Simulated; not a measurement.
The system is B2W.

```
W B
1.0
     3.02000    0.00000    0.00000
    -1.51000    2.61540    0.00000
     0.00000    0.00000    3.05000
W B
1 2
Direct
  0.00000 0.00000 0.00000
  0.66667 0.33333 0.50000
  0.33333 0.66667 0.50000
```

```yaml
Program: an electronic-structure code
Task: relaxation of cell and atoms
Functional: PBEsol
Dispersion: D3(BJ)
Potentials_or_basis: built-in PAW
Cutoff: "420 eV (not typed: the program's choice for these potentials)"
k_mesh: 10 × 10 × 9
Occupations: fermi-dirac, width 0.05 eV
Spin: no spin polarisation
```

At the start: volume 8.03 Å³/atom.

Q: How do energy, volume and symmetry change on relaxing?

A: It ends after 9 steps and the volume is 8.48 Å³/atom (+5.7 %); space group P6/mmm (No. 191, to 0.05 Å).

Step by step:
| step | energy change (eV) | largest force (eV/Å) | volume (Å³) |
| --- | --- | --- | --- |
| 1 | 0.0000 | 0.0000 | 24.09 |
| 2 | -0.1178 | 0.0000 | 25.46 |
| 3 | -0.1265 | 0.0000 | 25.50 |
| 4 | -0.1322 | 0.0000 | 25.47 |
| 5 | -0.1324 | 0.0000 | 25.44 |
| 6 | -0.1324 | 0.0000 | 25.44 |
| 7 | -0.1355 | 0.0000 | 25.44 |
| 8 | -0.1355 | 0.0000 | 25.45 |
| 9 | -0.1355 | 0.0000 | 25.45 |

Final structure:
```
W B
1.0
     2.99678    0.00000    0.00000
    -1.49839    2.59529    0.00000
     0.00000    0.00000    3.27250
W B
1 2
Direct
  0.00000 0.00000 0.00000
  0.66667 0.33333 0.50000
  0.33333 0.66667 0.50000
```

Caveat: the plane-wave basis is chosen anew once the cell has moved, so the energies of steps on either side of that aren't comparable; pairwise dispersion overbinds metals, which lowers pressure and volume; the PAW data sets come from PBE, with cores solved anew for the run's functional, which leaves a small shift of forces and pressure.

Time and hardware: a run of the PBEsol+D3(BJ) cell relaxation behind this (3 atoms in its input) took 13 s of wall time on one thread of Intel Xeon at 2.3 GHz, with a peak memory of 0.35 GiB. The command was `dft run input.yaml --threads 1 --pin off --max-ram 3584MiB --backend cpu --events-out ev --progress --plain --runs-dir out`. The host was shared with other jobs. The program was a development build.
